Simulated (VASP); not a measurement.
A run of VASP 6.6.1 is set up as follows.

Contents of INCAR:

```
SYSTEM = ZrGeSb
PREC = Accurate
ENCUT = 520
EDIFF = 1E-6
ISMEAR = -1
SIGMA = 0.05
LREAL = .False.
LASPH = .True.
NELM = 100
ALGO = Fast
ISIF = 2
LWAVE = .False.
LCHARG = .True.
GGA = RP
IVDW = 11
LELF = .True.
LVHAR = .True.
NBANDS = 40
```

Contents of ZrGeSb.cif:

```cif
data_ZrGeSb
_cell_length_a 3.82162883
_cell_length_b 3.82162883
_cell_length_c 8.71515093
_cell_angle_alpha 90.00000000
_cell_angle_beta 90.00000000
_cell_angle_gamma 90.00000000
_space_group_name_H-M_alt 'P4/nmm'
_space_group_name_Hall 'P 4ab 2ab -1ab'
_space_group_IT_number 129
loop_
_space_group_symop_operation_xyz
'x,y,z'
'-y+1/2,x+1/2,z'
'-x,-y,z'
'y+1/2,-x+1/2,z'
'x+1/2,-y+1/2,-z'
'-y,-x,-z'
'-x+1/2,y+1/2,-z'
'y,x,-z'
'-x+1/2,-y+1/2,-z'
'y,-x,-z'
'x+1/2,y+1/2,-z'
'-y,x,-z'
'-x,y,z'
'y+1/2,x+1/2,z'
'x,-y,z'
'-y+1/2,-x+1/2,z'
loop_
_atom_site_label
_atom_site_type_symbol
_atom_site_symmetry_multiplicity
_atom_site_Wyckoff_symbol
_atom_site_fract_x
_atom_site_fract_y
_atom_site_fract_z
_atom_site_occupancy
Sb1 Sb 2 c 0.0000000000 0.5000000000 0.3883253400 1
Zr1 Zr 2 c 0.0000000000 0.5000000000 0.7505892900 1
Ge1 Ge 2 a 0.0000000000 0.0000000000 0.0000000000 1
```

The input KPOINTS:

```
regular mesh
0
Gamma
  7 7 3
  0 0 0
```

POSCAR

```
Sb Zr Ge
 1.0000000000000000
     3.8216288299999999    0.0000000000000000    0.0000000000000000
     0.0000000000000000    3.8216288299999999    0.0000000000000000
     0.0000000000000000    0.0000000000000000    8.7151509300000001
 Sb  Zr  Ge 
   2   2   2
Cartesian
  0.0000000000000000  1.9108144149999999  3.3843139480435669
  1.9108144149999999  0.0000000000000000  5.3308369819564332
  0.0000000000000000  1.9108144149999999  6.5414989487915394
  1.9108144149999999  0.0000000000000000  2.1736519812084607
  0.0000000000000000  0.0000000000000000  0.0000000000000000
  1.9108144149999999  1.9108144149999999  0.0000000000000000
```

Potentials or basis: VASP PAW PBE potentials, release 64 (Sb, Zr_sv, Ge_d).

Command:

```console
$ ase convert -i cif -o vasp ZrGeSb.cif POSCAR
$ cat potpaw_PBE.64/Sb/POTCAR potpaw_PBE.64/Zr_sv/POTCAR potpaw_PBE.64/Ge_d/POTCAR > POTCAR
$ mpirun -np 1 vasp_std > vasp.out
```

Q: Estimate the pressure.

A: -0.8 GPa.

Q: What does it give for the band gap on the k mesh?

A: None (metal or under the smearing width).

Q: Estimate the dispersion energy per atom.

A: -0.495 eV.

Forces on the atoms (eV/Å):
```
Sb   0.000  0.000  0.079
Sb   0.000  0.000 -0.079
Zr   0.000  0.000 -0.006
Zr   0.000  0.000  0.006
Ge   0.000  0.000  0.000
Ge   0.000  0.000  0.000
```

Caveat: the PAW data sets were made with another functional, which shifts forces and pressure a little; pairwise dispersion overbinds metals, which lowers pressure and volume. Spin-orbit coupling is left out, which matters for the levels of Sb.

Timing: the RPBE+D3 single point behind this (6 atoms in its input) needed 4.5 min on one MPI rank of AMD EPYC 9R45 (Zen 5). The host was shared, so the time is rough.
